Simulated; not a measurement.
# TiClO (Pmmn): a series of runs

The runs below take TiClO through relaxation of cell and atoms, with PBEsol, RPBE.

Everything below comes from runs of the program. Logs are shortened: lines on timing, memory, paths and dates and some standing lists are left out, and cuts for length are marked.

### Step 1. The crystal as given

It takes space group Pmmn (No. 59, orthorhombic). Conventional cell: a = 3.380 Å, b = 3.790 Å, c = 8.030 Å, α = 90.00°, β = 90.00°, γ = 90.00°. Around Ti (site symmetry mm2) lie 2 O at 1.95 Å. Cl (site symmetry mm2) has 2 Ti at 2.32 Å as nearest neighbours. O (site symmetry mm2) is surrounded by 2 Ti at 1.95 Å.

### Step 2. Relaxation of cell and atoms, PBEsol

Input file input.yaml:

```yaml
crystal:
  lattice:
    - [3.38, 0.0, 0.0]
    - [0.0, 3.79, 0.0]
    - [0.0, 0.0, 8.03]
  atoms:
    - { symbol: Ti, position: [0.5, 0.0, 0.878] }
    - { symbol: Ti, position: [0.0, 0.5, 0.122] }
    - { symbol: Cl, position: [0.0, 0.0, 0.68] }
    - { symbol: Cl, position: [0.5, 0.5, 0.32] }
    - { symbol: O, position: [0.0, 0.0, 0.065] }
    - { symbol: O, position: [0.5, 0.5, 0.935] }
hamiltonian:
  xc: pbesol
  pseudopotentials: { kind: paw }
kpoints:
  mp_grid: { grid: [6, 5, 3] }
scf:
  occupations: { method: fermi_dirac, width: 0.05 }
output:
  forces: true
  stress: true
  eigenvalues: true
relax:
  f_tol: 0.01
  max_steps: 40
  cell: { stress_tol: 0.05 }
```

Potentials or basis: built-in PAW.

The run is started by

```bash
> dft run input.yaml --threads 2 --pin off --max-ram 5632MiB --backend cpu --events-out ev --progress --plain --runs-dir out
```

The program printed:

```text
Warning: RAYON_NUM_THREADS=2 ignored (pool sized by the plan → 2); use --threads N
Engine: dft, aarch64-unknown-linux-gnu
Pseudopotentials: kind: paw
Pseudopotential: Ti, paw, valence charge 12, recommended cutoff 420 eV (normal), Ti.paw
Pseudopotential: Cl, paw, valence charge 7, recommended cutoff 420 eV (normal), Cl.paw
Pseudopotential: O, paw, valence charge 6, recommended cutoff 420 eV (normal), O.paw
Functional definition: PBEsol
  exchange = pbesol_x
  correlation = pbesol_c
Crystal: 6 atoms, lattice volume = 102.866 Å³
Basis set: ecut = 420 eV, 2029 PW (Γ), exchange–correlation on 48×54×108 points (8 copies of the dense FFT grid, shifted against one another)
Bands: 31, of which v1, the nominal top of the filled ones, is band 25 counted from 1 (24 counted from 0)
Symmetry: 8 space group operations
Space group: Pmmn (ITA 59), of the structure as read, at distance tolerance 4.7e-5 Å
k-points: 24 of 90
Non-local potential: Ti, projectors of the file, l = 0: 3, l = 1: 2, l = 2: 3, l = 3: 1
Non-local potential: Cl, projectors of the file, l = 0: 2, l = 1: 2, l = 2: 2
Non-local potential: O, projectors of the file, l = 0: 2, l = 1: 2, l = 2: 1
PAW form: soft (Blöchl's): semilocal exchange-correlation on the pseudo side does not see the compensation charge
PAW frozen core: Ti, regenerated for the run's functional, and the local potential with it (the file was generated under x = pbe(κ = 0.804, μ = 0.2195149727645171), c = pbe(β = 0.06672455060314922))
PAW frozen core: Cl, regenerated for the run's functional, and the local potential with it (the file was generated under x = pbe(κ = 0.804, μ = 0.2195149727645171), c = pbe(β = 0.06672455060314922))
PAW frozen core: O, regenerated for the run's functional, and the local potential with it (the file was generated under x = pbe(κ = 0.804, μ = 0.2195149727645171), c = pbe(β = 0.06672455060314922))
PAW one-centre angular grid: Ti, 590 points (default); XC on 64 Gauss nodes
PAW one-centre angular grid: Cl, 110 points (default); XC on 64 Gauss nodes
PAW one-centre angular grid: O, 110 points (default); XC on 64 Gauss nodes
Initial density: superposition of atomic densities (neutral atoms: chi_scale 0, normalization atom), corrected by the library's trained network
Initial wavefunctions: pseudopotential atomic-orbital guess
Functional: x = pbesol(κ = 0.804, μ = 0.12345679012345678), c = pbesol(β = 0.046)
SCF iter   1: F=—  HF=-8199.705258 eV  |F-HF|=—  |Δ(HF+E_count)|=         —  Δρ=1.08e-2  dr2=9.46e-2  ethr=1.77e-3  ⟨swp⟩=6.2  Hψ=3229  notcnv=0
preconditioner: auto → LDOS  [metal: Δε(μ)=0.098 eV  Ē_g=9.194 eV  σ=0.050 eV  W_gap=0.45  n_scr=22 (ndim 8)  ℏωp=21.3 eV  f_vac=0.134  D(μ)=4.18/eV (n_scr^D=38)  β→1.0]
SCF iter   2: F=—  HF=-8199.693028 eV  |F-HF|=—  |Δ(HF+E_count)|=   1.22e-2  Δρ=8.29e-3  dr2=4.64e-2  ethr=1.89e-4  ⟨swp⟩=2.2  Hψ=1607  notcnv=0
SCF iter   3: F=—  HF=-8199.681079 eV  |F-HF|=—  |Δ(HF+E_count)|=   1.19e-2  Δρ=8.41e-4  dr2=8.23e-4  ethr=9.29e-5  ⟨swp⟩=2.0  Hψ=1296  notcnv=0
SCF iter   4: F=—  HF=-8199.681073 eV  |F-HF|=—  |Δ(HF+E_count)|=   5.52e-6  Δρ=3.54e-4  dr2=1.35e-4  ethr=1.65e-6  ⟨swp⟩=2.0  Hψ=1104  notcnv=0
[... 163 lines left out ...]
SCF converged after 5 iterations
Free energy (F): -8200.375273 eV
Harris-Foulkes:  -8200.375273 eV  (|F-HF|=1.64e-11)
Internal energy: -8200.358548 eV  (E = F + TS)
E sigma→0 (E₀):  -8200.366910 eV
Entropy (-TS):   -0.016725 eV (-2.788 meV/atom)
Fermi energy:    7.329229 eV
--- Per-component energies (eV) ---
  E_band       = -545.471673
  E_kinetic    = 1219.503119
  E_local      = -6250.155527  (includes V_loc(G=0)·N_el)
  E_nonlocal   = 169.927591
  E_hartree    = 2697.375572
  E_xc         = -552.986686
  E_vxc        = -675.395223  (∫ρ·V_xc dr)
  E_paw        = -3631.643639  (= ΣΔE_a)
  E_vpaw       = -404.108164  (= ΣTr[D̂ρ^β])
  E_aug_tail   = 0.005322  (compensation charges beyond the density's cutoff)
  E_ewald      = -1852.890508
  E_core_change = 0.506209  (= ΣΔE_core)
  E_smearing   = -0.016725  (= −TS)
  E_closure    = -0.000000  (closes the sum)
  Σ components = -8200.375273   (vs F -8200.375273, Δ=0.00e0)
--- Forces (eV/Å), atoms counted from 1 ---
  atom   1  Ti     0.00000000     0.00000000     0.00562074
  atom   2  Ti     0.00000000    -0.00000000    -0.00562074
  atom   3  Cl     0.00000000     0.00000000    -0.00347893
  atom   4  Cl     0.00000000    -0.00000000     0.00347893
  atom   5  O      0.00000000     0.00000000     0.00004927
  atom   6  O      0.00000000    -0.00000000    -0.00004927
  max |Σ_I F_I| component: 8.74e-19 eV/Å
--- Stress (GPa, compression-positive) ---
        0.013831       0.000000      -0.000000
        0.000000      -0.035780      -0.000000
       -0.000000      -0.000000       0.007967
  P = ⅓ Tr σ = -0.0047 GPa (-0.047 kbar)
--- Band table (eV; the first three rows and the last of 24) ---
  k-point 0: bands = ["-50.6006", "-50.4892", "-27.1110", "-27.0596", "-27.0284", "-26.9981", "-26.8091", "-26.6644", "-13.2189", "-12.7103", "-8.7021", "-8.6807", "0.5214", "0.8840", "1.0574", "1.1388", "1.5584", "2.5092", "2.6666", "3.6989", "3.9977", "4.0252", "4.0561", "4.5470", "6.5339", "7.1349", "7.9380", "8.1624", "8.3653", "8.9832", "9.3111"]
  k-point 1: bands = ["-50.6006", "-50.4892", "-27.1110", "-27.0596", "-27.0284", "-26.9981", "-26.8091", "-26.6644", "-13.2185", "-12.7103", "-8.7767", "-8.6048", "0.4302", "0.8855", "1.0577", "1.2147", "1.5559", "2.4908", "2.9558", "3.6397", "3.7913", "3.9535", "4.1015", "4.4988", "6.5340", "7.1452", "7.9638", "8.1581", "8.3219", "8.9831", "9.3771"]
  k-point 2: bands = ["-50.5897", "-50.4996", "-27.1487", "-27.1366", "-27.0071", "-26.9032", "-26.8296", "-26.6884", "-12.9978", "-12.5712", "-8.6759", "-8.6635", "0.0901", "0.7362", "0.8045", "0.9991", "1.3693", "1.6927", "2.7306", "3.4351", "3.7738", "3.9983", "4.0948", "4.4394", "7.1211", "7.1674", "8.1163", "8.1890", "8.5785", "9.0209", "10.1409"]
  k-point 23: bands = ["-50.5289", "-50.5289", "-27.3066", "-27.3066", "-27.0026", "-27.0026", "-26.7378", "-26.7378", "-12.2718", "-12.2718", "-8.2151", "-8.2151", "-0.5383", "-0.5383", "0.8807", "0.8807", "1.5585", "1.5585", "1.9603", "1.9603", "2.8482", "2.8482", "3.9862", "3.9862", "8.0629", "8.0629", "8.3761", "8.3761", "8.9962", "8.9962", "10.0929"]
--- Relaxed structure (12 steps of the walk, 12 accepted, 2 SCFs on fresh bases) ---
  F+E_penalty+E_count = -8200.37527295 eV   max|allowed force component| = 5.621e-3 eV/Å   (the final SCF, on the basis selected at the relaxed cell)
  cell:  # Å, volume = 102.6300 Å³
    - [3.2317246230803987, 0.0, 0.0]
    - [0.0, 4.01337835719133, 0.0]
    - [0.0, 0.0, 7.912798089693989]
  atoms:
    - { symbol: Ti, position: [0.5, 2.7632540174059324e-90, 0.9191942447450561] }
    - { symbol: Ti, position: [2.3741739945602018e-36, 0.49999999999999994, 0.08080575525494398] }
    - { symbol: Cl, position: [2.3741739945602018e-36, -1.381627008702966e-90, 0.6931695963253743] }
    - { symbol: Cl, position: [0.5, 0.49999999999999994, 0.30683040367462594] }
    - { symbol: O, position: [2.3741739945602018e-36, -1.381627008702966e-90, 0.07289988993495809] }
    - { symbol: O, position: [0.5, 0.49999999999999994, 0.9271001100650421] }
```

It took 33 s on 2 threads of Arm Neoverse V2, shared host; peak memory 0.41 GiB.

What came out:

| Quantity | Value |
| --- | --- |
| Free energy | -8200.3753 eV |
| Relaxed volume | 17.11 Å³/atom |
| Relaxed cell | a = 3.232 Å, b = 4.013 Å, c = 7.913 Å, α = 90.00°, β = 90.00°, γ = 90.00° |
| Space group after relaxing (to 0.05 Å) | Pmmn (No. 59) |
| Energy gained by relaxing | 115.7 meV/atom |
| Ionic steps | 14 |
| Pressure after relaxing | 0.0 GPa |
| Largest force after relaxing | 0.006 eV/Å |
| Band gap on the k mesh | none (metal or under the smearing width) |

Forces on the atoms (eV/Å):
```
Ti   0.000  0.000  0.006
Ti   0.000  0.000 -0.006
Cl   0.000  0.000 -0.003
Cl   0.000  0.000  0.003
O    0.000  0.000  0.000
O    0.000  0.000  0.000
```

The path:
```tsv
step	energy change (eV)	largest force (eV/Å)	volume (Å³)
1	0.0000	1.7752	102.87
2	-0.3258	0.5783	98.96
3	-0.4072	0.2282	99.04
4	-0.4750	0.2286	99.65
5	-0.5699	0.2947	102.20
6	-0.5930	0.5249	107.47
7	-0.6525	0.4409	103.61
8	-0.6850	0.0972	103.55
9	-0.6866	0.0625	103.02
10	-0.6872	0.0469	103.15
11	-0.6883	0.0024	102.64
12	-0.6941	0.0025	102.64
13	-0.6943	0.0055	102.63
14	-0.6943	0.0056	102.63
```

Final structure:
```
Ti Cl O
1.0
     3.23172    0.00000    0.00000
     0.00000    4.01338    0.00000
     0.00000    0.00000    7.91280
Ti Cl O
2 2 2
Direct
  0.50000 0.00000 0.91919
  0.00000 0.50000 0.08081
  0.00000 0.00000 0.69317
  0.50000 0.50000 0.30683
  0.00000 0.00000 0.07290
  0.50000 0.50000 0.92710
```

Caveat: the plane-wave basis is chosen anew once the cell has moved, so the energies of steps on either side of that aren't comparable; this functional lacks dispersion, which binds the layers, so the pressure and a relaxed spacing across them are unreliable; semilocal functionals often make such compounds metallic where correlation or magnetic order opens a gap, which also shifts bond lengths; the PAW data sets come from PBE, with cores solved anew for the run's functional, which leaves a small shift of forces and pressure.

### Step 3. Relaxation of cell and atoms, RPBE

input.yaml: that of step 2 with these lines changed.

```diff
@@ -13,3 +13,3 @@
 hamiltonian:
-  xc: pbesol
+  xc: rpbe
   pseudopotentials: { kind: paw }
@@ -23,2 +23,6 @@
   eigenvalues: true
+  write_density: true
+  write_potential: true
+  elf: true
+  volumetric_format: npy
 relax:
```

Potentials or basis: built-in PAW.

The run is started by

```bash
> dft run input.yaml --threads 2 --pin off --max-ram 5632MiB --backend cpu --events-out ev --progress --plain --runs-dir out
```

The program printed:

```text
Warning: RAYON_NUM_THREADS=2 ignored (pool sized by the plan → 2); use --threads N
Engine: dft, aarch64-unknown-linux-gnu
Pseudopotentials: kind: paw
Pseudopotential: Ti, paw, valence charge 12, recommended cutoff 420 eV (normal), Ti.paw
Pseudopotential: Cl, paw, valence charge 7, recommended cutoff 420 eV (normal), Cl.paw
Pseudopotential: O, paw, valence charge 6, recommended cutoff 420 eV (normal), O.paw
Functional definition: RPBE
  parameter kappa = 0.804
  parameter beta = 0.06672455060314922
  exchange = rpbe_x(kappa = kappa, mu = beta*pi^2/3)
  correlation = pbe_c(beta = beta)
Crystal: 6 atoms, lattice volume = 102.866 Å³
Basis set: ecut = 420 eV, 2029 PW (Γ), exchange–correlation on 48×54×108 points (8 copies of the dense FFT grid, shifted against one another)
Bands: 31, of which v1, the nominal top of the filled ones, is band 25 counted from 1 (24 counted from 0)
Symmetry: 8 space group operations
Space group: Pmmn (ITA 59), of the structure as read, at distance tolerance 4.7e-5 Å
k-points: 24 of 90
Non-local potential: Ti, projectors of the file, l = 0: 3, l = 1: 2, l = 2: 3, l = 3: 1
Non-local potential: Cl, projectors of the file, l = 0: 2, l = 1: 2, l = 2: 2
Non-local potential: O, projectors of the file, l = 0: 2, l = 1: 2, l = 2: 1
PAW form: soft (Blöchl's): semilocal exchange-correlation on the pseudo side does not see the compensation charge
PAW frozen core: Ti, regenerated for the run's functional, and the local potential with it (the file was generated under x = pbe(κ = 0.804, μ = 0.2195149727645171), c = pbe(β = 0.06672455060314922))
PAW frozen core: Cl, regenerated for the run's functional, and the local potential with it (the file was generated under x = pbe(κ = 0.804, μ = 0.2195149727645171), c = pbe(β = 0.06672455060314922))
PAW frozen core: O, regenerated for the run's functional, and the local potential with it (the file was generated under x = pbe(κ = 0.804, μ = 0.2195149727645171), c = pbe(β = 0.06672455060314922))
PAW one-centre angular grid: Ti, 590 points (default); XC on 64 Gauss nodes
PAW one-centre angular grid: Cl, 110 points (default); XC on 64 Gauss nodes
PAW one-centre angular grid: O, 110 points (default); XC on 64 Gauss nodes
Initial density: superposition of atomic densities (neutral atoms: chi_scale 0, normalization atom), corrected by the library's trained network
Initial wavefunctions: pseudopotential atomic-orbital guess
[... 283 lines left out ...]
Fermi energy:    5.534944 eV
--- Per-component energies (eV) ---
  E_band       = -638.104827
  E_kinetic    = 1216.753745
  E_local      = -7986.687966  (includes V_loc(G=0)·N_el)
  E_nonlocal   = 160.960822
  E_hartree    = 3524.511020
  E_xc         = -559.549377
  E_vxc        = -677.998111  (∫ρ·V_xc dr)
  E_paw        = -3745.458670  (= ΣΔE_a)
  E_vpaw       = -400.160416  (= ΣTr[D̂ρ^β])
  E_aug_tail   = 0.005181  (compensation charges beyond the density's cutoff)
  E_ewald      = -932.099763
  E_core_change = -0.230195  (= ΣΔE_core)
  E_smearing   = -0.020571  (= −TS)
  E_closure    = 0.000000  (closes the sum)
  Σ components = -8321.815775   (vs F -8321.815775, Δ=0.00e0)
--- Forces (eV/Å), atoms counted from 1 ---
  atom   1  Ti     0.00000000     0.00000000     0.00150633
  atom   2  Ti     0.00000000     0.00000000    -0.00150633
  atom   3  Cl     0.00000000     0.00000000    -0.00092909
  atom   4  Cl     0.00000000     0.00000000     0.00092909
  atom   5  O      0.00000000     0.00000000    -0.00050555
  atom   6  O      0.00000000     0.00000000     0.00050555
  max |Σ_I F_I| component: 0.00e0 eV/Å
--- Stress (GPa, compression-positive) ---
       -0.001432       0.000000       0.000000
        0.000000      -0.005609       0.000000
        0.000000       0.000000       0.025061
  P = ⅓ Tr σ = 0.0060 GPa (0.060 kbar)
--- Band table (eV; the first three rows and the last of 24) ---
  k-point 0: bands = ["-52.9745", "-52.8966", "-29.2880", "-29.1988", "-29.1953", "-29.1678", "-29.0324", "-28.8733", "-14.9633", "-14.4627", "-10.4324", "-10.3837", "-1.0101", "-0.8437", "-0.6127", "-0.3660", "-0.0155", "0.9251", "1.1752", "2.0303", "2.0508", "2.1755", "2.2361", "2.6090", "4.7582", "5.4491", "6.0971", "6.2123", "6.3301", "6.8874", "7.3455"]
  k-point 1: bands = ["-52.9745", "-52.8966", "-29.2881", "-29.1988", "-29.1953", "-29.1678", "-29.0324", "-28.8733", "-14.9633", "-14.4627", "-10.4433", "-10.3726", "-1.0341", "-0.8437", "-0.6126", "-0.3465", "-0.0158", "0.9228", "1.2883", "1.8959", "2.0688", "2.1602", "2.2421", "2.6026", "4.7582", "5.4491", "6.1016", "6.2118", "6.3226", "6.8874", "7.3745"]
  k-point 2: bands = ["-52.9669", "-52.9039", "-29.3007", "-29.2726", "-29.1826", "-29.0867", "-29.0480", "-28.8962", "-14.7814", "-14.3635", "-10.4123", "-10.3696", "-1.4912", "-0.7975", "-0.6479", "-0.6303", "-0.1964", "0.1196", "1.1729", "1.6105", "2.0177", "2.2544", "2.2645", "2.5234", "5.2686", "5.4377", "6.1913", "6.3026", "6.5307", "6.9146", "8.0302"]
  k-point 23: bands = ["-52.9250", "-52.9250", "-29.3867", "-29.3867", "-29.2038", "-29.2038", "-28.9416", "-28.9416", "-14.1667", "-14.1667", "-10.0152", "-10.0152", "-2.0104", "-2.0104", "-0.6056", "-0.6056", "0.0190", "0.0190", "0.4014", "0.4014", "1.1734", "1.1734", "2.1976", "2.1976", "6.1052", "6.1052", "6.3733", "6.3733", "6.9331", "6.9331", "7.8646"]
--- Relaxed structure (18 steps of the walk, 17 accepted, 4 SCFs on fresh bases) ---
  F+E_penalty+E_count = -8321.81577493 eV   max|allowed force component| = 1.506e-3 eV/Å   (the final SCF, on the basis selected at the relaxed cell)
  cell:  # Å, volume = 122.4927 Å³
    - [3.314826433890314, 0.0, 0.0]
    - [0.0, 4.094598001041801, 0.0]
    - [0.0, 0.0, 9.02481397342425]
  atoms:
    - { symbol: Ti, position: [0.5, -8.46934891990869e-36, 0.9266376196406518] }
    - { symbol: Ti, position: [9.533792446905811e-36, 0.5, 0.0733623803593482] }
    - { symbol: Cl, position: [9.311213634915792e-36, 4.234674459954344e-36, 0.7247182417624755] }
    - { symbol: Cl, position: [0.5, 0.5, 0.2752817582375247] }
    - { symbol: O, position: [9.533792446905811e-36, 4.234674459954344e-36, 0.062043790640891786] }
    - { symbol: O, position: [0.5, 0.5, 0.9379562093591082] }
```

rho_z.tsv:

```text
# z_ang	rho[e/angstrom^3]
# format = dft-planar-average/11
# lattice	3.314826434	0.000000000	0.000000000
# lattice	0.000000000	4.094598001	0.000000000
# lattice	0.000000000	0.000000000	9.024813973
# sites	6
# site	22	1.657413217	-0.000000000	8.362732138
# site	22	0.000000000	2.047299001	0.662081835
# site	17	0.000000000	0.000000000	6.540447315
# site	17	1.657413217	2.047299001	2.484366658
# site	8	0.000000000	0.000000000	0.559933669
# site	8	1.657413217	2.047299001	8.464880305
0.000000	6.888018e-1
0.141013	7.824365e-1
0.282025	1.000893e0
0.423038	1.216465e0
0.564051	1.328985e0
0.705064	1.296126e0
[... 56 lines left out ...]
8.742789	1.000893e0
8.883801	7.824365e-1
```

Wall time 63 s (2 threads of Arm Neoverse V2, shared host); peak memory 0.44 GiB.

What came out:

* Free energy: -8321.8158 eV
* Relaxed volume: 20.42 Å³/atom
* Relaxed cell: a = 3.315 Å, b = 4.095 Å, c = 9.025 Å, α = 90.00°, β = 90.00°, γ = 90.00°
* Space group after relaxing (to 0.05 Å): Pmmn (No. 59)
* Energy gained by relaxing: 105.2 meV/atom
* Ionic steps: 21
* Pressure after relaxing: 0.0 GPa
* Band gap on the k mesh: none (metal or under the smearing width)

Step by step:
```
step  energy change (eV)  largest force (eV/Å)  volume (Å³)
   1              0.0000                1.5241       102.87
   2             -0.3013                0.3869       105.14
   3             -0.3592                0.1548       110.83
   4             -0.3920                0.2832       112.96
   5             -0.5028                0.1035       117.19
   6             -0.5485                0.3820       117.88
   7             -0.5688                0.2936       114.51
   8             -0.5834                0.0548       114.53
   9             -0.5853                0.0043       113.90
  10             -0.5854                0.0007       113.79
  11             -0.6193                0.0007       113.79
  12             -0.6219                0.0096       116.30
  13             -0.6198                0.0180       118.82
  14             -0.6196                0.0068       118.97
  15             -0.6291                0.0067       118.97
  16             -0.6286                0.0056       119.99
  17             -0.6272                0.0064       121.29
  18             -0.6307                0.0063       121.29
  19             -0.6298                0.0036       122.21
  20             -0.6295                0.0015       122.49
  21             -0.6310                0.0015       122.49
```

Final structure:
```
CELL_PARAMETERS angstrom
3.31483 0.00000 0.00000
0.00000 4.09460 0.00000
0.00000 0.00000 9.02481
ATOMIC_POSITIONS crystal
Ti 0.50000 0.00000 0.92664
Ti 0.00000 0.50000 0.07336
Cl 0.00000 0.00000 0.72472
Cl 0.50000 0.50000 0.27528
O 0.00000 0.00000 0.06204
O 0.50000 0.50000 0.93796
```

Levels at points of the mesh, in eV from the Fermi level:
```tsv
k point	band 23	band 24	band 25	band 26	band 27	band 28
(0.00, 0.00, 0.00)	-3.30	-2.93	-0.78	-0.09	0.56	0.68
(-0.50, 0.00, 0.00)	-3.14	-3.14	-0.67	-0.67	0.79	0.79
```

Caveat: the volume moved by over 15 %; the plane-wave basis is chosen anew once the cell has moved, so the energies of steps on either side of that aren't comparable; this functional lacks dispersion, which binds the layers, so the pressure and a relaxed spacing across them are unreliable, and here the layers came unbound; semilocal functionals often make such compounds metallic where correlation or magnetic order opens a gap, which also shifts bond lengths; the PAW data sets come from PBE, with cores solved anew for the run's functional, which leaves a small shift of forces and pressure. Zero-point motion and thermal expansion aren't in these numbers.
